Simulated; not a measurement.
# CsLi₂Br₃: input, output and frames of a trajectory

Method: DFT PBEsol, scalar-relativistic, plane waves, PAW. Cutoff 420 eV, shifted (0.5, 0.5, 0.0 steps) 2×2×1 k-points, Fermi–Dirac smearing of 0.02 eV. The mesh is coarse. No spin polarisation.

18 atoms, starting at 1.00 times the perfect crystal's volume (space group Immm, the cell as given, not relaxed at this level); Langevin thermostat at 200 K (friction 0.05 fs⁻¹), fixed cell; 30 steps of 6 fs. The run is short and not equilibrated. The time step is too long for these atoms, so the motion is inaccurate.

The calculation finished and met its thresholds.

Time: 120 s on 4 threads of Arm Neoverse N1, with other jobs on the host, peak memory 0.84 GiB.

Command:
```bash
dft run input.yaml --threads 4 --pin off --max-ram 5120MiB --backend cpu --events-out ev --progress --plain --runs-dir out
```

Input:
```yaml
crystal:
  lattice:
    - [-4.66364834, -5.6442578, 0.0]
    - [-2.33182417, -2.8221289, 6.61321017]
    - [-9.32729668, 5.6442578, 0.0]
  atoms:
    - { symbol: Cs, position: [0.5, 0.0, 0.5] }
    - { symbol: Cs, position: [0.1666666667, 0.0, 0.1666666667] }
    - { symbol: Cs, position: [0.8333333333, 0.0, 0.8333333333] }
    - { symbol: Li, position: [0.19134495, 0.6173101, 0.5] }
    - { symbol: Li, position: [0.8580116167, 0.6173101, 0.1666666667] }
    - { symbol: Li, position: [0.5246782833, 0.6173101, 0.8333333333] }
    - { symbol: Li, position: [0.1419883833, 0.3826899, 0.8333333333] }
    - { symbol: Li, position: [0.80865505, 0.3826899, 0.5] }
    - { symbol: Li, position: [0.4753217167, 0.3826899, 0.1666666667] }
    - { symbol: Br, position: [0.8875765967, 0.55818014, 0.6666666667] }
    - { symbol: Br, position: [0.5542432633, 0.55818014, 0.3333333333] }
    - { symbol: Br, position: [0.22090993, 0.55818014, 1.0] }
    - { symbol: Br, position: [0.4457567367, 0.44181986, 0.6666666667] }
    - { symbol: Br, position: [0.1124234033, 0.44181986, 0.3333333333] }
    - { symbol: Br, position: [0.77909007, 0.44181986, 0.0] }
    - { symbol: Br, position: [0.3333333333, 0.0, 0.8333333333] }
    - { symbol: Br, position: [1.0, 0.0, 0.5] }
    - { symbol: Br, position: [0.6666666667, 0.0, 0.1666666667] }
basis:
  ecutwfc: 420
kpoints:
  mp_grid: { grid: [2, 2, 1], shift: [0.5, 0.5, 0.0] }
hamiltonian:
  xc: pbesol
scf:
  occupations: { method: fermi_dirac, width: 0.02 }
  lower_state_search: "off"
  convergence: { dr2_threshold: 1.0e-07 }
output:
  forces: true
  stress: true
md:
  timestep: 6.0
  n_steps: 30
  ensemble: nvt_langevin
  temperature: 200.0
  initial_velocities: maxwell_boltzmann
  seed: 21146
  friction: 0.05
```

Output (its end):
```
...
SCF converged after 6 iterations
Free energy (F): -42632.545564 eV
Harris-Foulkes:  -42632.545564 eV  (|F-HF|=3.74e-9)
Internal energy: -42632.545564 eV  (E = F + TS)
E sigma→0 (E₀):  -42632.545564 eV
Fermi energy:    4.398492 eV
--- Per-component energies (eV) ---
  E_band       = -844.091872
  E_kinetic    = 1764.822548
  E_local      = -3448.731140  (includes V_loc(G=0)·N_el)
  E_nonlocal   = 530.152909
  E_hartree    = 977.273252
  E_xc         = -2942.647282
  E_vxc        = -1404.643401  (∫ρ·V_xc dr)
  E_paw        = -34893.434795  (= ΣΔE_a)
  E_vpaw       = -240.239033  (= ΣTr[D̂ρ^β])
  E_aug_tail   = 0.000081  (compensation charges beyond the density's cutoff)
  E_ewald      = -4621.244051
  E_core_change = 1.262913  (= ΣΔE_core)
  E_smearing   = -0.000000  (= −TS)
  E_closure    = -0.000000  (closes the sum)
  Σ components = -42632.545564   (vs F -42632.545564, Δ=0.00e0)
--- Forces (eV/Å), atoms counted from 1 ---
  atom   1  Cs     0.11422944    -0.22157660    -0.04345169
  atom   2  Cs    -0.22665733    -0.07489256     0.13868135
  atom   3  Cs    -0.06440593    -0.13346272     0.01508271
  atom   4  Li    -0.05670292    -0.22547011     0.03665711
  atom   5  Li     0.03772092     0.03399159     0.09640460
  atom   6  Li     0.21234997     0.17371060     0.31928481
  atom   7  Li    -0.26067890     0.05483574    -0.13708696
  atom   8  Li     0.07301047    -0.06500920     0.33553903
  atom   9  Li    -0.05087894     0.02389622     0.27735165
  atom  10  Br     0.08824386    -0.09324280     0.10776824
  atom  11  Br    -0.21552420    -0.39337065     0.07077748
  atom  12  Br     0.26723973    -0.03744112    -0.42606241
  atom  13  Br    -0.25381039     0.17625268    -0.11839912
  atom  14  Br     0.27083225     0.32495658    -0.06227496
  atom  15  Br     0.00190773    -0.07509742    -0.21579726
  atom  16  Br    -0.09012845     0.15015573    -0.03848725
  atom  17  Br     0.20144048     0.30537745    -0.33877965
  atom  18  Br    -0.04819731     0.07640073    -0.01723593
  max |Σ_I F_I| component: 2.83e-5 eV/Å
--- Stress (GPa, compression-positive) ---
       -0.040997       0.016102      -0.040409
        0.016102      -0.287550       0.031806
       -0.040409       0.031806      -0.366347
  P = ⅓ Tr σ = -0.2316 GPa (-2.316 kbar)
--- MD trajectory: 30 steps, t = 0.0 → 180.0 fs ---
  final state: T = 182.0 K   F+E_penalty+E_count = -42632.54556381 eV   E_kin = 0.423373 eV
```

Frames along the run (Å, eV/Å; dE is the potential energy from the first frame):

```xyz
18
Lattice="-4.664 -5.644 0.000 -2.332 -2.822 6.613 -9.327 5.644 0.000" Properties=species:S:1:pos:R:3:forces:R:3 pbc="T T T" time_fs=0.00 dE_eV=0.0000 T_K=189
Cs   -6.995    0.000    0.000    0.000    0.000    0.000
Cs   -2.332    0.000    0.000    0.000    0.000    0.000
Cs  -11.659    0.000    0.000    0.000    0.000    0.000
Li   -6.995    0.000    4.082    0.000    0.000   -0.017
Li   -6.995   -5.644    4.082    0.000    0.000   -0.017
Li  -11.659    0.000    4.082    0.000    0.000   -0.017
Li   -9.327    2.822    2.531    0.000    0.000    0.017
Li   -9.327   -2.822    2.531    0.000    0.000    0.017
Li   -4.664   -2.822    2.531    0.000    0.000    0.017
Br  -11.659   -2.822    3.691    0.000   -0.002    0.023
Br   -6.995   -2.822    3.691    0.000   -0.002    0.023
Br  -11.659    2.822    3.691    0.000   -0.002    0.023
Br   -9.327    0.000    2.922    0.000    0.002   -0.023
Br   -4.664    0.000    2.922    0.000    0.002   -0.023
Br   -4.664   -5.644    2.922    0.000    0.002   -0.023
Br   -9.327    2.822    0.000    0.000    0.000    0.000
Br   -9.327   -2.822    0.000    0.000    0.000    0.000
Br   -4.664   -2.822    0.000    0.000    0.000    0.000
18
Lattice="-4.664 -5.644 0.000 -2.332 -2.822 6.613 -9.327 5.644 0.000" Properties=species:S:1:pos:R:3:forces:R:3 pbc="T T T" time_fs=18.00 dE_eV=0.0565 T_K=212
Cs   -6.991   -0.002   -0.024   -0.041    0.009    0.047
Cs   -2.323    0.034   -0.010   -0.006   -0.051    0.017
Cs  -11.674    0.011   -0.003    0.027   -0.013    0.035
Li   -6.963   -0.025    4.077   -0.110    0.067    0.064
Li   -7.074   -5.588    4.028    0.133   -0.037    0.136
Li  -11.631    0.116    4.133   -0.069   -0.027   -0.080
Li   -9.299    2.886    2.614   -0.044   -0.005   -0.129
Li   -9.245   -2.782    2.610   -0.223    0.043   -0.156
Li   -4.664   -2.780    2.573    0.039   -0.038   -0.111
Br  -11.657   -2.842    3.669    0.107    0.010    0.085
Br   -6.992   -2.814    3.656    0.001   -0.043    0.137
Br  -11.666    2.845    3.698   -0.005   -0.092    0.054
Br   -9.339    0.023    2.949    0.039   -0.056   -0.011
Br   -4.681   -0.065    2.944    0.007    0.102   -0.076
Br   -4.723   -5.641    2.930    0.122    0.012    0.012
Br   -9.330    2.804    0.019   -0.005    0.037    0.052
Br   -9.341   -2.846    0.041    0.028    0.019   -0.039
Br   -4.673   -2.836    0.007   -0.001    0.063   -0.038
18
Lattice="-4.664 -5.644 0.000 -2.332 -2.822 6.613 -9.327 5.644 0.000" Properties=species:S:1:pos:R:3:forces:R:3 pbc="T T T" time_fs=30.00 dE_eV=0.0753 T_K=188
Cs   -6.994    0.000   -0.023   -0.018   -0.010    0.039
Cs   -2.312    0.054   -0.010   -0.043   -0.053    0.006
Cs  -11.676    0.023   -0.001    0.023   -0.023    0.048
Li   -7.010    0.009    4.122   -0.021    0.034   -0.052
Li   -7.022   -5.584    4.035   -0.052   -0.003    0.099
Li  -11.640    0.203    4.180   -0.063   -0.039   -0.198
Li   -9.286    2.842    2.640   -0.074    0.006   -0.172
Li   -9.271   -2.786    2.543   -0.135    0.013    0.016
Li   -4.666   -2.803    2.535    0.013    0.003   -0.034
Br  -11.649   -2.851    3.654    0.073    0.024    0.105
Br   -6.993   -2.803    3.627   -0.109   -0.068    0.139
Br  -11.668    2.862    3.702    0.023   -0.131    0.056
Br   -9.353    0.031    2.952   -0.005   -0.038   -0.002
Br   -4.709   -0.097    2.967    0.089    0.161   -0.057
Br   -4.763   -5.617    2.913    0.283   -0.031    0.005
Br   -9.344    2.801    0.010    0.009    0.043    0.145
Br   -9.339   -2.858    0.047   -0.004    0.049   -0.082
Br   -4.659   -2.830    0.000    0.012    0.063   -0.062
18
Lattice="-4.664 -5.644 0.000 -2.332 -2.822 6.613 -9.327 5.644 0.000" Properties=species:S:1:pos:R:3:forces:R:3 pbc="T T T" time_fs=48.00 dE_eV=0.1985 T_K=219
Cs   -7.016    0.015   -0.015    0.022   -0.042    0.030
Cs   -2.308    0.076   -0.004   -0.097   -0.038   -0.012
Cs  -11.661    0.061   -0.023    0.005   -0.049    0.059
Li   -7.087   -0.008    4.177    0.111    0.014   -0.252
Li   -6.919   -5.537    4.099   -0.327    0.003   -0.019
Li  -11.688    0.247    4.245    0.007   -0.009   -0.424
Li   -9.255    2.835    2.610   -0.101   -0.013   -0.099
Li   -9.316   -2.748    2.447    0.015   -0.024    0.273
Li   -4.689   -2.854    2.461    0.064    0.107    0.175
Br  -11.606   -2.846    3.620   -0.116    0.021    0.133
Br   -6.960   -2.767    3.605   -0.334   -0.196    0.145
Br  -11.650    2.884    3.718    0.033   -0.167    0.027
Br   -9.383    0.012    2.960   -0.018    0.040   -0.011
Br   -4.759   -0.136    2.971    0.249    0.265   -0.027
Br   -4.790   -5.589    2.872    0.444   -0.074    0.011
Br   -9.341    2.807    0.006    0.001    0.044    0.268
Br   -9.354   -2.863    0.030   -0.022    0.077   -0.107
Br   -4.682   -2.802    0.009    0.066    0.040   -0.171
18
Lattice="-4.664 -5.644 0.000 -2.332 -2.822 6.613 -9.327 5.644 0.000" Properties=species:S:1:pos:R:3:forces:R:3 pbc="T T T" time_fs=66.00 dE_eV=0.2951 T_K=201
Cs   -7.030    0.030   -0.012    0.057   -0.063    0.016
Cs   -2.265    0.084   -0.019   -0.175   -0.018   -0.011
Cs  -11.666    0.088   -0.019    0.042   -0.078    0.054
Li   -7.021    0.122    4.120    0.010   -0.091   -0.102
Li   -6.905   -5.538    4.211   -0.233    0.042   -0.423
Li  -11.735    0.207    4.208    0.040    0.036   -0.365
Li   -9.186    2.861    2.608   -0.256   -0.002   -0.145
Li   -9.315   -2.641    2.434    0.116   -0.043    0.246
Li   -4.635   -2.816    2.428    0.003    0.112    0.263
Br  -11.599   -2.844    3.616   -0.085    0.018    0.167
Br   -6.898   -2.705    3.606   -0.462   -0.383    0.135
Br  -11.620    2.904    3.733    0.054   -0.174   -0.019
Br   -9.402   -0.015    2.969    0.014    0.122   -0.041
Br   -4.784   -0.149    2.955    0.441    0.374   -0.059
Br   -4.776   -5.574    2.825    0.385   -0.084    0.124
Br   -9.294    2.823   -0.010   -0.040    0.028    0.253
Br   -9.384   -2.896    0.022    0.008    0.148   -0.142
Br   -4.683   -2.790   -0.015    0.081    0.055    0.046
18
Lattice="-4.664 -5.644 0.000 -2.332 -2.822 6.613 -9.327 5.644 0.000" Properties=species:S:1:pos:R:3:forces:R:3 pbc="T T T" time_fs=84.00 dE_eV=0.3367 T_K=132
Cs   -7.022    0.045    0.000    0.077   -0.108   -0.043
Cs   -2.201    0.102   -0.042   -0.240   -0.053    0.033
Cs  -11.667    0.109    0.010    0.038   -0.080    0.014
Li   -7.029    0.149    4.030    0.065   -0.121    0.125
Li   -7.060   -5.681    4.192   -0.007    0.114   -0.459
Li  -11.632    0.260    4.094   -0.237   -0.034   -0.007
Li   -9.147    2.768    2.626   -0.293    0.117   -0.241
Li   -9.268   -2.514    2.433    0.100   -0.206    0.146
Li   -4.567   -2.739    2.466   -0.119    0.010    0.113
Br  -11.593   -2.827    3.610    0.015   -0.057    0.158
Br   -6.859   -2.672    3.613   -0.538   -0.359    0.078
Br  -11.603    2.924    3.749    0.117   -0.186   -0.064
Br   -9.412   -0.023    2.997    0.136    0.249   -0.154
Br   -4.778   -0.131    2.949    0.518    0.371   -0.078
Br   -4.734   -5.572    2.820    0.273   -0.046    0.161
Br   -9.261    2.794   -0.032   -0.056    0.074    0.145
Br   -9.414   -2.917    0.004    0.058    0.232   -0.102
Br   -4.671   -2.771   -0.039    0.096    0.084    0.176
18
Lattice="-4.664 -5.644 0.000 -2.332 -2.822 6.613 -9.327 5.644 0.000" Properties=species:S:1:pos:R:3:forces:R:3 pbc="T T T" time_fs=96.00 dE_eV=0.3792 T_K=162
Cs   -7.017    0.047    0.011    0.066   -0.126   -0.066
Cs   -2.198    0.123   -0.043   -0.242   -0.047    0.038
Cs  -11.667    0.116    0.015    0.031   -0.097    0.024
Li   -7.008    0.132    3.984   -0.018   -0.126    0.210
Li   -7.077   -5.744    4.156    0.025    0.187   -0.314
Li  -11.613    0.248    4.098   -0.296   -0.070    0.052
Li   -9.209    2.758    2.682   -0.141    0.119   -0.296
Li   -9.326   -2.488    2.424    0.177   -0.244    0.129
Li   -4.518   -2.723    2.456   -0.232   -0.002    0.118
Br  -11.590   -2.810    3.602   -0.107   -0.112    0.161
Br   -6.852   -2.646    3.592   -0.538   -0.359    0.055
Br  -11.598    2.929    3.752    0.109   -0.191   -0.030
Br   -9.431   -0.025    2.984    0.197    0.321   -0.140
Br   -4.778   -0.120    2.951    0.621    0.374   -0.109
Br   -4.718   -5.559    2.834    0.239   -0.052    0.145
Br   -9.265    2.767   -0.009   -0.065    0.136    0.108
Br   -9.431   -2.922    0.002    0.070    0.253   -0.140
Br   -4.660   -2.735   -0.037    0.103    0.038    0.053
18
Lattice="-4.664 -5.644 0.000 -2.332 -2.822 6.613 -9.327 5.644 0.000" Properties=species:S:1:pos:R:3:forces:R:3 pbc="T T T" time_fs=114.00 dE_eV=0.3518 T_K=209
Cs   -7.026    0.042    0.021    0.028   -0.128   -0.090
Cs   -2.206    0.145   -0.043   -0.208   -0.066    0.017
Cs  -11.661    0.110    0.023    0.013   -0.132    0.032
Li   -7.002    0.046    3.968   -0.105   -0.042    0.199
Li   -7.040   -5.779    4.074    0.013    0.154   -0.143
Li  -11.678    0.145    4.182   -0.118   -0.064   -0.152
Li   -9.224    2.778    2.682   -0.150    0.074   -0.237
Li   -9.234   -2.549    2.364    0.025   -0.108    0.325
Li   -4.537   -2.647    2.336   -0.141   -0.036    0.407
Br  -11.602   -2.786    3.589   -0.008   -0.126    0.163
Br   -6.853   -2.629    3.554   -0.468   -0.372    0.024
Br  -11.627    2.916    3.778    0.078   -0.192   -0.084
Br   -9.431   -0.016    2.961    0.113    0.240   -0.068
Br   -4.770   -0.097    2.933    0.635    0.401   -0.132
Br   -4.716   -5.566    2.867    0.173   -0.053    0.077
Br   -9.280    2.736    0.029   -0.068    0.188    0.125
Br   -9.475   -2.921   -0.005    0.119    0.205   -0.262
Br   -4.639   -2.739   -0.056    0.069    0.056   -0.201
18
Lattice="-4.664 -5.644 0.000 -2.332 -2.822 6.613 -9.327 5.644 0.000" Properties=species:S:1:pos:R:3:forces:R:3 pbc="T T T" time_fs=132.00 dE_eV=0.2998 T_K=225
Cs   -7.045    0.050    0.030   -0.027   -0.189   -0.065
Cs   -2.235    0.165   -0.069   -0.155   -0.080    0.081
Cs  -11.665    0.107    0.044   -0.017   -0.131   -0.006
Li   -6.995   -0.004    4.081   -0.077    0.066    0.017
Li   -7.035   -5.703    3.966   -0.003    0.048    0.125
Li  -11.689    0.118    4.157   -0.101   -0.083   -0.096
Li   -9.274    2.767    2.597   -0.041    0.071   -0.044
Li   -9.082   -2.565    2.429   -0.384   -0.057    0.050
Li   -4.563   -2.606    2.469   -0.062   -0.135   -0.020
Br  -11.608   -2.763    3.594   -0.020   -0.140    0.124
Br   -6.911   -2.634    3.525   -0.181   -0.368    0.169
Br  -11.696    2.898    3.834    0.207   -0.170   -0.152
Br   -9.410    0.011    2.968    0.110    0.191   -0.062
Br   -4.749   -0.110    2.904    0.414    0.461   -0.024
Br   -4.738   -5.578    2.904    0.158   -0.046   -0.026
Br   -9.312    2.738    0.030   -0.052    0.194    0.072
Br   -9.558   -2.959    0.011    0.241    0.270   -0.089
Br   -4.590   -2.751   -0.061   -0.011    0.096   -0.055
18
Lattice="-4.664 -5.644 0.000 -2.332 -2.822 6.613 -9.327 5.644 0.000" Properties=species:S:1:pos:R:3:forces:R:3 pbc="T T T" time_fs=150.00 dE_eV=0.3783 T_K=203
Cs   -7.081    0.048    0.028    0.031   -0.238   -0.018
Cs   -2.246    0.173   -0.104   -0.215   -0.089    0.154
Cs  -11.656    0.117    0.043   -0.063   -0.114   -0.026
Li   -6.964    0.051    4.260    0.000   -0.029   -0.437
Li   -7.044   -5.719    3.874   -0.099    0.089    0.291
Li  -11.822    0.036    3.997    0.147   -0.058    0.242
Li   -9.298    2.680    2.638   -0.048    0.073   -0.135
Li   -9.202   -2.504    2.442   -0.166   -0.121    0.083
Li   -4.535   -2.708    2.530   -0.202    0.002   -0.165
Br  -11.595   -2.740    3.611   -0.098   -0.146    0.117
Br   -6.962   -2.644    3.490   -0.137   -0.313    0.151
Br  -11.729    2.881    3.892    0.335   -0.237   -0.254
Br   -9.377    0.021    2.979   -0.022    0.254   -0.018
Br   -4.728   -0.123    2.897    0.223    0.357    0.012
Br   -4.762   -5.607    2.919    0.159   -0.007   -0.158
Br   -9.318    2.746    0.044   -0.068    0.191   -0.031
Br   -9.614   -2.970    0.015    0.230    0.293    0.148
Br   -4.587   -2.766   -0.094   -0.006    0.095    0.043
18
Lattice="-4.664 -5.644 0.000 -2.332 -2.822 6.613 -9.327 5.644 0.000" Properties=species:S:1:pos:R:3:forces:R:3 pbc="T T T" time_fs=162.00 dE_eV=0.4417 T_K=187
Cs   -7.097    0.056    0.036    0.106   -0.248   -0.033
Cs   -2.254    0.176   -0.109   -0.264   -0.069    0.153
Cs  -11.665    0.120    0.033   -0.060   -0.102   -0.017
Li   -6.952    0.156    4.215    0.019   -0.145   -0.272
Li   -7.048   -5.795    3.859   -0.127    0.145    0.301
Li  -11.868   -0.036    3.926    0.292   -0.001    0.377
Li   -9.278    2.659    2.664   -0.136    0.065   -0.206
Li   -9.281   -2.446    2.397    0.078   -0.200    0.206
Li   -4.531   -2.752    2.462   -0.244    0.072   -0.029
Br  -11.603   -2.748    3.619   -0.093   -0.099    0.113
Br   -6.964   -2.637    3.471   -0.196   -0.293    0.088
Br  -11.736    2.861    3.923    0.364   -0.232   -0.355
Br   -9.336    0.015    2.996   -0.170    0.324   -0.027
Br   -4.720   -0.113    2.892    0.218    0.301   -0.015
Br   -4.763   -5.586    2.931    0.093   -0.053   -0.231
Br   -9.308    2.747    0.048   -0.094    0.178   -0.018
Br   -9.613   -2.956    0.023    0.200    0.298   -0.064
Br   -4.591   -2.753   -0.111    0.014    0.060    0.030
18
Lattice="-4.664 -5.644 0.000 -2.332 -2.822 6.613 -9.327 5.644 0.000" Properties=species:S:1:pos:R:3:forces:R:3 pbc="T T T" time_fs=180.00 dE_eV=0.4383 T_K=182
Cs   -7.121    0.059    0.042    0.114   -0.222   -0.043
Cs   -2.267    0.176   -0.114   -0.227   -0.075    0.139
Cs  -11.676    0.129    0.016   -0.064   -0.133    0.015
Li   -6.941    0.281    4.102   -0.057   -0.225    0.037
Li   -7.110   -5.737    3.957    0.038    0.034    0.096
Li  -11.846   -0.159    3.956    0.212    0.174    0.319
Li   -9.285    2.688    2.630   -0.261    0.055   -0.137
Li   -9.265   -2.512    2.367    0.073   -0.065    0.336
Li   -4.643   -2.744    2.348   -0.051    0.024    0.277
Br  -11.649   -2.741    3.610    0.088   -0.093    0.108
Br   -6.967   -2.619    3.465   -0.216   -0.393    0.071
Br  -11.749    2.796    3.937    0.267   -0.037   -0.426
Br   -9.295    0.031    3.043   -0.254    0.176   -0.118
Br   -4.741   -0.102    2.910    0.271    0.325   -0.062
Br   -4.771   -5.601    2.965    0.002   -0.075   -0.216
Br   -9.310    2.743    0.057   -0.090    0.150   -0.038
Br   -9.612   -2.957    0.042    0.201    0.305   -0.339
Br   -4.568   -2.738   -0.118   -0.048    0.076   -0.017
```